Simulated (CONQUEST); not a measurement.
Al2Ru under changes of volume

One of the cells (13.706 Å³/atom); the others are scaled copies at fixed shape and fractional positions:

```
CELL_PARAMETERS angstrom
3.12084 0.00000 0.00000
0.00000 3.12084 0.00000
0.00000 0.00000 8.44361
ATOMIC_POSITIONS crystal
Ru 0.00000 0.00000 0.00000
Ru 0.50000 0.50000 0.50000
Al 0.00000 0.00000 0.34080
Al 0.50000 0.50000 0.84080
Al 0.00000 0.00000 0.65920
Al 0.50000 0.50000 0.15920
```

The cell comes from a database or a generator and needn't be the stable form of this composition.

```yaml
Program: CONQUEST 1.3
Functional: PBE
Potentials_or_basis: PseudoDojo NC PBE, DZP, grid of 32 × 32 × 80 points
k_mesh: 9 × 9 × 3
Occupations: fermi-dirac, width 0.05 eV
Spin: no spin polarisation
```

```csv
volume (Å³/atom),energy over the lowest point (meV/atom),pressure (GPa),largest force (eV/Å)
12.884,60.58,17.6,0.314
13.158,34.53,12.9,0.235
13.432,16.13,8.6,0.159
13.706,?,?,?
13.980,0.00,1.5,0.035
14.255,0.07,-1.8,0.002
14.529,5.96,-4.8,0.031
```

What does the run at 13.706 Å³/atom give?

Energy over the lowest point 4.84 meV/atom; pressure 4.6 GPa; largest force 0.126 eV/Å.

Worked out: A Birch-Murnaghan fit of order 3 (a polynomial in V^(-2/3)) to the other rows has its minimum at 14.09 Å³/atom with B0 = V·E''(V) = 161 GPa and B' = 4.5 at fixed shape and positions, which overstates the stiffness. It gives 4.87 meV/atom at 13.706 Å³/atom, against the run's 4.84, and -dE/dV = 4.7 GPa, against 4.6.

Energies are extrapolated to zero smearing.

Caveats: the basis of atomic orbitals isn't converged, which shifts pressures, moduli and gaps.

Run times: 7 timed runs behind this (PBE equation of state) needed 83 s to 1.8 min of wall time each (median 98 s), on one thread of AMD EPYC 9R45 (Zen 5). Launch command: `OMP_NUM_THREADS=1 Conquest`. The hosts were shared, so the times are rough.
